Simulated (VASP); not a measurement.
# Plane-wave cutoff (eV) for one kind of calculation, compounds with C, N, O or F against materials without C, N, O and F

VASP 6.6.1, equation of state with PBEsol. Wanted: equilibrium volume within 0.05 %; bulk modulus within 0.4 %.

How a row was found: one setting at a time is tightened, the rest of the input stays as it is, and the loosest value from which all tighter runs agree with the tightest within half of the tolerance is taken.

Compounds with C, N, O or F here need 460 to 700 eV, materials without C, N, O and F 300 to 440 eV (equilibrium volume); the medians are 600 and 310 eV.

| Material | Equilibrium volume: plane-wave cutoff (eV) | Bulk modulus: plane-wave cutoff (eV) |
|---|---|---|
| RuS₂ (Pa-3) | 300 | 340 |
| Pt (Fm-3m) | 300 | 400 |
| CdSe (P6_3mc) | 320 | 480 |
| Be (P6_3/mmc) | 440 | 440 |
| BaTiO₃ (Pm-3m) | 460 | 460 |
| SiO₂ (P4_2/mnm) | 600 | 460 |
| PbO (P4/nmm) | 700 | 460 |

## The tuned input of one series: PbO (P4/nmm), equation of state

PBEsol; PAW potentials Pb_d, O (PBE set).

INCAR:
```
SYSTEM = PbO
GGA = PS
ISMEAR = 0
SIGMA = 0.03
LWAVE = .True.
LCHARG = .False.
ISIF = 2
NSW = 0
PREC = Normal
LASPH = .False.
LREAL = .False.
ALGO = Normal
EDIFF = 0.001
NELM = 120
GGA_COMPAT = .False.
ENCUT = 700
EFERMI = MIDGAP
KPAR = 4
```

KPOINTS:
```
Automatic mesh
0
Gamma
  4 4 3
  0 0 0
```

POSCAR.step1:
```
PbO
1.0
    3.8235530459      0.0000000000      0.0000000000
    0.0000000000      3.8235530459      0.0000000000
    0.0000000000      0.0000000000      4.8010026968
Pb O
2 2
Direct
    0.5000000000      0.0000000000      0.7600000000
    0.0000000000      0.5000000000      0.2400000000
    0.5000000000      0.5000000000      0.0000000000
    0.0000000000      0.0000000000      0.0000000000
```

POSCAR.step2:
```
PbO
1.0
    3.9085485738      0.0000000000      0.0000000000
    0.0000000000      3.9085485738      0.0000000000
    0.0000000000      0.0000000000      4.9077264047
Pb O
2 2
Direct
    0.5000000000      0.0000000000      0.7600000000
    0.0000000000      0.5000000000      0.2400000000
    0.5000000000      0.5000000000      0.0000000000
    0.0000000000      0.0000000000      0.0000000000
```

POSCAR.step3:
```
PbO
1.0
    3.9900000000      0.0000000000      0.0000000000
    0.0000000000      3.9900000000      0.0000000000
    0.0000000000      0.0000000000      5.0100000000
Pb O
2 2
Direct
    0.5000000000      0.0000000000      0.7600000000
    0.0000000000      0.5000000000      0.2400000000
    0.5000000000      0.5000000000      0.0000000000
    0.0000000000      0.0000000000      0.0000000000
```

POSCAR.step4:
```
PbO
1.0
    4.0682551615      0.0000000000      0.0000000000
    0.0000000000      4.0682551615      0.0000000000
    0.0000000000      0.0000000000      5.1082602403
Pb O
2 2
Direct
    0.5000000000      0.0000000000      0.7600000000
    0.0000000000      0.5000000000      0.2400000000
    0.5000000000      0.5000000000      0.0000000000
    0.0000000000      0.0000000000      0.0000000000
```

POSCAR.step5:
```
PbO
1.0
    4.1436102933      0.0000000000      0.0000000000
    0.0000000000      4.1436102933      0.0000000000
    0.0000000000      0.0000000000      5.2028790901
Pb O
2 2
Direct
    0.5000000000      0.0000000000      0.7600000000
    0.0000000000      0.5000000000      0.2400000000
    0.5000000000      0.5000000000      0.0000000000
    0.0000000000      0.0000000000      0.0000000000
```

Commands (each step's output is kept before the next begins):
```
cat potpaw_PBE.64/Pb_d/POTCAR potpaw_PBE.64/O/POTCAR > POTCAR
cp POSCAR.step1 POSCAR
mpirun -np 4 vasp_std > vasp.out
cp POSCAR.step2 POSCAR
mpirun -np 4 vasp_std > vasp.out
cp POSCAR.step3 POSCAR
mpirun -np 4 vasp_std > vasp.out
cp POSCAR.step4 POSCAR
mpirun -np 4 vasp_std > vasp.out
cp POSCAR.step5 POSCAR
mpirun -np 4 vasp_std > vasp.out
```

Run times: 7 timed runs behind this (PBEsol relaxation) took 16 to 60 min of wall time each (median 34 min), on 1 to 4 MPI ranks of various Intel Xeon processors. The hosts were shared with other jobs, which can slow a run.
